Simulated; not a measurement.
**GeAs: LDA, GGA and meta-GGA on one cell**

How much do pressure and electronic structure of GeAs hang on the functional? The cell is held and solved under LDA, PBEsol, r²SCAN. Some runs scale the volume too.

Method: DFT, scalar-relativistic, functionals as named in each step.

2 further runs of the same task are left out: 2 that didn't finish.

### 1 The system as given

It takes space group I4mm (No. 107, tetragonal). The conventional cell has a = 3.715 Å, b = 3.715 Å, c = 5.832 Å, α = 90.00°, β = 90.00°, γ = 90.00°. Ge (site symmetry 4mm) is surrounded by 5 As at 2.41 to 2.67 Å. As (site symmetry 4mm) has 5 Ge at 2.41 to 2.67 Å as nearest neighbours.

Structure file:

```
Ge As
1.0
    -1.85750    1.85750    2.91600
     1.85750   -1.85750    2.91600
     1.85750    1.85750   -2.91600
Ge As
1 1
Cartesian
  0.0000 0.0000 0.0000
  0.0000 0.0000 2.4144
```

Atoms are numbered in the order of the input: Ge1, As2.

### 2 LDA, LAPW

File input.yaml:

```yaml
crystal:
  lattice:
    - [-1.8575, 1.8575, 2.916]
    - [1.8575, -1.8575, 2.916]
    - [1.8575, 1.8575, -2.916]
  atoms:
    - { symbol: Ge, position: [0.0, 0.0, 0.0] }
    - { symbol: As, position: [0.414, 0.414, 0.0] }
kpoints:
  mp_grid: { grid: [13, 13, 15] }
  band_path:
    path:
      - [0.0, 0.0, 0.0]
      - [0.0, 0.0, 0.5]
      - [0.25, 0.25, 0.25]
      - [0.0, 0.5, 0.0]
      - [0.0, 0.0, 0.0]
      - [0.5, 0.5, -0.5]
      - [0.3514431238, 0.6485568762, -0.3514431238]
      - [-0.3514431238, 0.3514431238, 0.3514431238]
      - [0.0, 0.0, 0.0]
    npoints: 5
scf:
  occupations: { method: fermi_dirac, width: 0.05 }
hamiltonian:
  xc: lda
  pseudopotentials: { kind: all_electron, lapw: { basis_error: 0.001 } }
output:
  forces: true
  stress: true
  eigenvalues: true
```

Output (excerpt; [...] marks lines left out):

```text
Warning: crystal.symmetry: narrowed to the stabiliser of the k-point mesh — unitary ops 8 → 2; excluded 6 operations that carry a point of the 13×13×15 mesh (shift [0, 0, 0]) off the mesh (the run samples exactly the mesh kpoints.mp_grid names, as under crystal.symmetry.detect: false, and [...]
LAPW: plane waves up to 9.238 Å⁻¹, error target 1.0e-3 eV per atom; small_component_spin mean_spin; Ge in spheres of 1.213 Å, 22 of its electrons in bands, Dirac shells []; As in spheres of 1.202 Å, 23 of its electrons in bands, Dirac shells []
[...]
Pseudopotentials: kind: all_electron
Pseudopotential: Ge, LAPW, valence charge 22, Koelling and Harmon's equation, gaussian nucleus
Pseudopotential: As, LAPW, valence charge 23, Koelling and Harmon's equation, gaussian nucleus
Functional definition: SPW92
[...]
Crystal: 2 atoms, lattice volume = 40.244 Å³
Basis set: ecut = 325.14829666810334 eV, 549 PW (Γ), exchange–correlation at level 2
Bands: 27, of which v1, the nominal top of the filled ones, is band 23 counted from 1 (22 counted from 0)
Symmetry: 2 space group operations
k-points: 686 of 2535 (time reversal used)
[...]
SCF iter   1: F=—  HF=-118478.714336 eV  |F-HF|=—  |Δ(HF+E_count)|=         —  Δρ=2.12e-2  dr2=1.73e-1  ethr=3.81e-4  ⟨swp⟩=2.8  Hψ=115131  notcnv=0
[...]
SCF iter   9: F=-118478.657846 eV  HF=-118478.657846 eV  |F-HF|=4.21e-9  |Δ(HF+E_count)|=   7.44e-8  Δρ=6.48e-6  dr2=1.85e-8  ethr=8.63e-10  ⟨swp⟩=2.0  Hψ=51898  notcnv=0
[...]
NSCF: frozen V_eff on 41 k-points
SCF converged after 9 iterations
Free energy (F): -118478.657846 eV
[...]
E sigma→0 (E₀):  -118478.655704 eV
Entropy (-TS):   -0.004284 eV (-2.142 meV/atom)
Fermi energy:    11.413201 eV
[...]
--- Forces (eV/Å), atoms counted from 1 ---
  atom   1  Ge    -0.00113692    -0.00113692    -0.55757096
  atom   2  As     0.00113689     0.00113689     0.55757609
[...]
--- Stress (GPa, compression-positive) ---
       -4.256193      -0.170296      -0.006707
       -0.170296      -4.256193      -0.006707
       -0.006707      -0.006707       3.165419
  P = ⅓ Tr σ = -1.7823 GPa (-17.823 kbar)
--- Band table (eV; the first three rows and the last of 686) ---
[...]
```

Wall time 5.4 min (1 thread, shared host).

In short: pressure -1.78 GPa; no gap; largest force 0.558 eV/Å.

### 3 LDA, PAW

input.yaml: that of step 2 with these lines changed.

```diff
@@ -26,3 +26,3 @@
   xc: lda
-  pseudopotentials: { kind: all_electron, lapw: { basis_error: 0.001 } }
+  pseudopotentials: { kind: paw }
 output:
@@ -31 +31,2 @@
   eigenvalues: true
+  efg: { contact_densities: true }
```

Output (excerpt; [...] marks lines left out):

```text
Warning: crystal.symmetry: narrowed to the stabiliser of the k-point mesh — unitary ops 8 → 2; excluded 6 operations that carry a point of the 13×13×15 mesh (shift [0, 0, 0]) off the mesh (the run samples exactly the mesh kpoints.mp_grid names, as under crystal.symmetry.detect: false, and [...]
Pseudopotentials: kind: paw
Pseudopotential: Ge, paw, valence charge 14, recommended cutoff 420 eV (normal)
Pseudopotential: As, paw, valence charge 15, recommended cutoff 420 eV (normal)
[... 1 set-up line as earlier in the session ...]
[...]
Crystal: 2 atoms, lattice volume = 40.244 Å³
Basis set: ecut = 420 eV, 797 PW (Γ)
Bands: 19, of which v1, the nominal top of the filled ones, is band 15 counted from 1 (14 counted from 0)
[... 1 set-up line as earlier in the session ...]
k-points: 686 of 2535 (time reversal used)
[...]
SCF iter   1: F=—  HF=-8989.312842 eV  |F-HF|=—  |Δ(HF+E_count)|=         —  Δρ=4.58e-3  dr2=4.09e-3  ethr=1.77e-3  ⟨swp⟩=5.8  Hψ=62487  notcnv=0
[...]
E sigma→0 (E₀):  -8989.308105 eV
Entropy (-TS):   -0.004282 eV (-2.141 meV/atom)
Fermi energy:    10.266903 eV
[...]
--- Forces (eV/Å), atoms counted from 1 ---
  atom   1  Ge    -0.00114407    -0.00114407    -0.55602160
  atom   2  As     0.00114405     0.00114405     0.55602312
[...]
--- Stress (GPa, compression-positive) ---
       -4.282205      -0.170186      -0.006721
       -0.170186      -4.282205      -0.006721
       -0.006721      -0.006721       3.134123
  P = ⅓ Tr σ = -1.8101 GPa (-18.101 kbar)
--- PAW observables at the nuclei: V_zz in 10²¹ V/m², potentials from the cell's mean, atoms counted from 1 ---
  atom   1  Ge V_zz =    -6.159317   η = 0.0223   by run symmetry: allowed
            electrostatic potential = -4323.210640 V   contact ρ = 209230.760344 e/Å³
  atom   2  As V_zz =    -6.305263   η = 0.0375   by run symmetry: allowed
            electrostatic potential = -4516.296523 V   contact ρ = 234365.133250 e/Å³
--- Band table (eV; the first three rows and the last of 686) ---
  k-point 0: bands = ["-25.4652", "-25.4615", "-25.4472", "-25.4429", "-25.4424", "-14.4482", "-14.4457", "-14.4408", "-14.4263", "-14.4261", "-3.7684", "7.6071", "9.3573", "9.3583", "9.3935", "14.2906", "14.6229", "14.6234", "16.4307"]
[...]
```

Run time: 37 s. Hardware: 1 thread, shared host.

In short: pressure -1.81 GPa; no gap; largest force 0.556 eV/Å; Vzz Ge1 -6.2, As2 -6.3 (10²¹ V/m²).

### 4 LDA, LAPW, volume × 1.04

File input.yaml:

```yaml
crystal:
  lattice:
    - [-1.8819435926, 1.8819435926, 2.9543728215]
    - [1.8819435926, -1.8819435926, 2.9543728215]
    - [1.8819435926, 1.8819435926, -2.9543728215]
  atoms:
    - { symbol: Ge, position: [0.0, 0.0, 0.0] }
    - { symbol: As, position: [0.414, 0.414, 0.0] }
kpoints:
  mp_grid: { grid: [13, 13, 15] }
scf:
  occupations: { method: fermi_dirac, width: 0.05 }
hamiltonian:
  xc: lda
  pseudopotentials: { kind: all_electron, lapw: { basis_error: 0.001 } }
output:
  forces: true
  stress: true
  eigenvalues: true
```

Output (excerpt; [...] marks lines left out):

```text
Warning: crystal.symmetry: narrowed to the stabiliser of the k-point mesh — unitary ops 8 → 2; excluded 6 operations that carry a point of the 13×13×15 mesh (shift [0, 0, 0]) off the mesh (the run samples exactly the mesh kpoints.mp_grid names, as under crystal.symmetry.detect: false, and [...]
LAPW: plane waves up to 9.085 Å⁻¹, error target 1.0e-3 eV per atom; small_component_spin mean_spin; Ge in spheres of 1.229 Å, 22 of its electrons in bands, Dirac shells []; As in spheres of 1.217 Å, 23 of its electrons in bands, Dirac shells []
[...]
[... 4 set-up lines as earlier in the session ...]
[...]
Crystal: 2 atoms, lattice volume = 41.854 Å³
Basis set: ecut = 314.4393119949116 eV, 549 PW (Γ), exchange–correlation at level 2
Bands: 27, of which v1, the nominal top of the filled ones, is band 23 counted from 1 (22 counted from 0)
[... 1 set-up line as earlier in the session ...]
k-points: 686 of 2535 (time reversal used)
[...]
SCF iter   1: F=—  HF=-118478.679861 eV  |F-HF|=—  |Δ(HF+E_count)|=         —  Δρ=2.01e-2  dr2=1.65e-1  ethr=3.65e-4  ⟨swp⟩=2.8  Hψ=115485  notcnv=0
[...]
the basis was enlarged: its passes take 57.8 KiB over the memory plan, 1 of 1 planned eigensolver slots
[...]
SCF iter   9: F=-118478.626153 eV  HF=-118478.626153 eV  |F-HF|=1.01e-8  |Δ(HF+E_count)|=   2.13e-7  Δρ=1.27e-5  dr2=7.26e-8  ethr=1.72e-9  ⟨swp⟩=2.0  Hψ=51903  notcnv=0
[...]
SCF converged after 9 iterations
Free energy (F): -118478.626153 eV
[...]
E sigma→0 (E₀):  -118478.623726 eV
Entropy (-TS):   -0.004853 eV (-2.427 meV/atom)
Fermi energy:    10.744991 eV
[...]
--- Forces (eV/Å), atoms counted from 1 ---
  atom   1  Ge    -0.00042241    -0.00042241    -0.40154802
  atom   2  As     0.00042241     0.00042241     0.40154891
[...]
--- Stress (GPa, compression-positive) ---
       -6.721428      -0.169371       0.000335
       -0.169371      -6.721428       0.000335
        0.000335       0.000335       0.175533
  P = ⅓ Tr σ = -4.4224 GPa (-44.224 kbar)
--- Band table (eV; the first three rows and the last of 686) ---
[...]
```

Run time: 4.1 min. Hardware: 1 thread, shared host.

Result: pressure -4.42 GPa; no gap; largest force 0.402 eV/Å.

### 5 LDA, PAW, volume × 1.04

input.yaml: that of step 4 with these lines changed.

```diff
@@ -14,3 +14,3 @@
   xc: lda
-  pseudopotentials: { kind: all_electron, lapw: { basis_error: 0.001 } }
+  pseudopotentials: { kind: paw }
 output:
@@ -19 +19,2 @@
   eigenvalues: true
+  efg: { contact_densities: true }
```

Output (excerpt; [...] marks lines left out):

```text
Warning: crystal.symmetry: narrowed to the stabiliser of the k-point mesh — unitary ops 8 → 2; excluded 6 operations that carry a point of the 13×13×15 mesh (shift [0, 0, 0]) off the mesh (the run samples exactly the mesh kpoints.mp_grid names, as under crystal.symmetry.detect: false, and [...]
[... 4 set-up lines as earlier in the session ...]
[...]
Crystal: 2 atoms, lattice volume = 41.854 Å³
Basis set: ecut = 420 eV, 813 PW (Γ)
Bands: 19, of which v1, the nominal top of the filled ones, is band 15 counted from 1 (14 counted from 0)
[... 1 set-up line as earlier in the session ...]
k-points: 686 of 2535 (time reversal used)
[...]
SCF iter   1: F=—  HF=-8989.280845 eV  |F-HF|=—  |Δ(HF+E_count)|=         —  Δρ=4.42e-3  dr2=4.16e-3  ethr=1.77e-3  ⟨swp⟩=5.9  Hψ=62491  notcnv=0
[...]
E sigma→0 (E₀):  -8989.275860 eV
Entropy (-TS):   -0.004852 eV (-2.426 meV/atom)
Fermi energy:    9.643239 eV
[...]
--- Forces (eV/Å), atoms counted from 1 ---
  atom   1  Ge    -0.00043113    -0.00043113    -0.40023252
  atom   2  As     0.00043121     0.00043121     0.40023284
[...]
--- Stress (GPa, compression-positive) ---
       -6.745832      -0.169271       0.000292
       -0.169271      -6.745832       0.000292
        0.000292       0.000292       0.146173
  P = ⅓ Tr σ = -4.4485 GPa (-44.485 kbar)
--- PAW observables at the nuclei: V_zz in 10²¹ V/m², potentials from the cell's mean, atoms counted from 1 ---
  atom   1  Ge V_zz =    -6.181090   η = 0.0238   by run symmetry: allowed
            electrostatic potential = -4322.569254 V   contact ρ = 209232.401375 e/Å³
  atom   2  As V_zz =    -6.639484   η = 0.0410   by run symmetry: allowed
            electrostatic potential = -4515.666127 V   contact ρ = 234366.569206 e/Å³
--- Band table (eV; the first three rows and the last of 686) ---
  k-point 0: bands = ["-26.0295", "-26.0263", "-26.0076", "-26.0056", "-26.0050", "-15.0222", "-15.0198", "-15.0111", "-14.9994", "-14.9992", "-4.0463", "6.7117", "8.7996", "8.8009", "8.8280", "13.5976", "13.9473", "13.9479", "15.8596"]
[...]
```

Run time: 27 s. Hardware: 1 thread, shared host.

This run gives: pressure -4.45 GPa; no gap; largest force 0.400 eV/Å; Vzz Ge1 -6.2, As2 -6.6 (10²¹ V/m²).

(Part 1 of 2 ends here.)
